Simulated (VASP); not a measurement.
**LaNi2As2: single point with PBE**

LaNi2As2:

```xyz
10
Lattice="4.2485 0.0000 0.0000 0.0000 4.2485 0.0000 0.0000 0.0000 9.4225" Properties=species:S:1:pos:R:3 pbc="T T T"
La    2.1243    0.0000    2.3807
La    0.0000    2.1243    7.0418
As    2.1243    2.1243    0.0000
As    0.0000    0.0000    0.0000
As    0.0000    2.1243    3.5058
As    2.1243    0.0000    5.9167
Ni    2.1243    2.1243    4.7112
Ni    0.0000    0.0000    4.7112
Ni    0.0000    2.1243    1.0794
Ni    2.1243    0.0000    8.3430
```

The cell is a database's computed one.

```json
{
 "Program": "VASP 6.6.1",
 "Task": "single point",
 "Functional": "PBE",
 "Potentials or basis": "VASP PAW PBE potentials, release 64 (La, As, Ni)",
 "Cutoff": "520 eV",
 "k mesh": "6 × 6 × 3",
 "Occupations": "fermi-dirac, width 0.05 eV",
 "Spin": "collinear spin, ferromagnetic start",
 "Starting moments": "[0.0, 0.0, 0.0, 0.0, 0.0, 0.0, 2.5, 2.5, 2.5, 2.5] μB"
}
```

```json
{
  "Pressure": "2.3 GPa",
  "Largest force": "0.199 eV/Å",
  "Band gap on the k mesh": "none (metal or under the smearing width)",
  "Net moment": "0.00 μB per cell",
  "Valence electrons inside the program's atomic spheres": "La 8.58; As 2.82, 2.80; Ni 9.30, 9.45"
}
```

Forces on the atoms (eV/Å):
```
La   0.000  0.000  0.035
La   0.000  0.000 -0.035
As   0.000  0.000  0.000
As   0.000  0.000  0.000
As   0.000  0.000 -0.089
As   0.000  0.000  0.089
Ni   0.000  0.000  0.000
Ni   0.000  0.000  0.000
Ni   0.000  0.000  0.199
Ni   0.000  0.000 -0.199
```

Stress tensor (GPa, compression positive):
```
2.24 0.00 0.00
0.00 2.24 0.00
0.00 0.00 2.50
```

Levels at points of the mesh, in eV from the Fermi level:
Spin up:
```csv
k point,band 37,band 38,band 39,band 40,band 41,band 42,band 43,band 44,band 45,band 46
"(0.00, 0.00, 0.00)",-0.91,-0.73,-0.22,0.43,0.54,0.54,1.05,1.51,1.67,1.84
"(0.50, 0.00, 0.00)",-0.98,-0.98,-0.56,-0.56,0.28,0.28,0.33,0.33,1.98,1.98
"(0.50, 0.50, 0.00)",-1.44,-1.44,-1.10,-1.10,-0.59,-0.59,2.27,2.27,2.28,2.28
```
Spin down:
| k point | band 38 | band 39 | band 40 | band 41 | band 42 | band 43 | band 44 | band 45 |
| --- | --- | --- | --- | --- | --- | --- | --- | --- |
| (0.00, 0.00, 0.00) | -0.73 | -0.22 | 0.43 | 0.54 | 0.54 | 1.05 | 1.51 | 1.67 |
| (0.50, 0.00, 0.00) | -0.98 | -0.56 | -0.56 | 0.28 | 0.28 | 0.33 | 0.33 | 1.98 |
| (0.50, 0.50, 0.00) | -1.44 | -1.10 | -1.10 | -0.59 | -0.59 | 2.27 | 2.27 | 2.28 |

Wall time 12 min on 1 thread of Intel(R) Xeon(R) 6975P-C (Granite Rapids), with other jobs on the host, peak memory 0.49 GiB.

Caveat: the starting moments collapsed, and a magnetic state may lie lower. The run has no spin-orbit coupling, so splittings on La are missing.
